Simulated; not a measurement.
The system is TiB2.

```
CELL_PARAMETERS angstrom
3.02920 0.00000 0.00000
-1.51460 2.62336 0.00000
0.00000 0.00000 3.22840
ATOMIC_POSITIONS crystal
Ti 0.00000 0.00000 0.00000
B 0.66667 0.33333 0.50000
B 0.33333 0.66667 0.50000
```

Base run:

* Program: an electronic-structure code
* Functional: r2SCAN
* Potentials or basis: all-electron LAPW, scalar-relativistic
* Cutoff: 281 eV (chosen from the basis error)
* Basis error allowed: 0.002 eV/atom
* k mesh: 10 × 10 × 8
* Occupations: fermi-dirac, width 0.05 eV
* Spin: no spin polarisation

Its results: pressure -1.2 GPa.

After a change of settings the same cell gave: pressure -11.2 GPa. Which change was it?
A. functional from r2SCAN to PBE
B. functional from r2SCAN to LDA
C. functional from r2SCAN to PBEsol

B.

Cost: 4 timed runs behind this (inputs of 3 atoms) took 4.3 to 5.6 s of wall time each, on 2 threads of Arm Neoverse V1 or Arm Neoverse V2. The hosts were shared with other jobs. The program was a development build.
